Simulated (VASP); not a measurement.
A run of VASP 6.6.1:

The input INCAR:

```
SYSTEM = SnSb
PREC     = Accurate       ! precision mode
ENCUT    = 520            ! plane-wave cutoff, eV
EDIFF    = 1E-6           ! SCF threshold, eV
ISMEAR   = 0              ! smearing method
SIGMA    = 0.1            ! smearing width, eV
LREAL    = .FALSE.        ! projectors in reciprocal space
LASPH    = .TRUE.         ! aspherical terms in the spheres
NELM     = 100            ! most SCF steps
ALGO     = Normal         ! electronic algorithm
ISIF     = 2              ! what is computed and relaxed
LWAVE    = .FALSE.        ! write WAVECAR
LCHARG   = .TRUE.         ! write CHGCAR
GGA      = PS             ! functional
LELF     = .TRUE.         ! ELF
LVHAR    = .TRUE.       
NBANDS   = 16             ! bands
```

Contents of KPOINTS:

```
regular mesh
0
G
  6 6 4
  0 0 0
```

Contents of POSCAR:

```
SnSb
1.0
    3.0255054755      0.0000000000      0.0000000000
    0.0000000000      3.0255054755      0.0000000000
    0.0000000000      0.0000000000      6.0168021059
Sn Sb
1 1
Direct
    0.0000000000      0.0000000000      0.0000000000
    0.0000000000      0.0000000000      0.5000000000
```

Potentials or basis: VASP PAW PBE potentials, release 64 (Sn_d, Sb).

Run with:

```bash
$ cat potpaw_PBE.64/Sn_d/POTCAR potpaw_PBE.64/Sb/POTCAR > POTCAR
$ mpirun -np 1 vasp_std > vasp.out
```

Hardware: 1 thread of Intel(R) Xeon(R) Platinum 8488C (Sapphire Rapids) (shared host).

How long does it take, and how much memory?

It took 11 s on 1 thread of Intel(R) Xeon(R) Platinum 8488C (Sapphire Rapids), on a shared host, peak memory 0.18 GiB. Counts: scf iterations 11, k points 30.
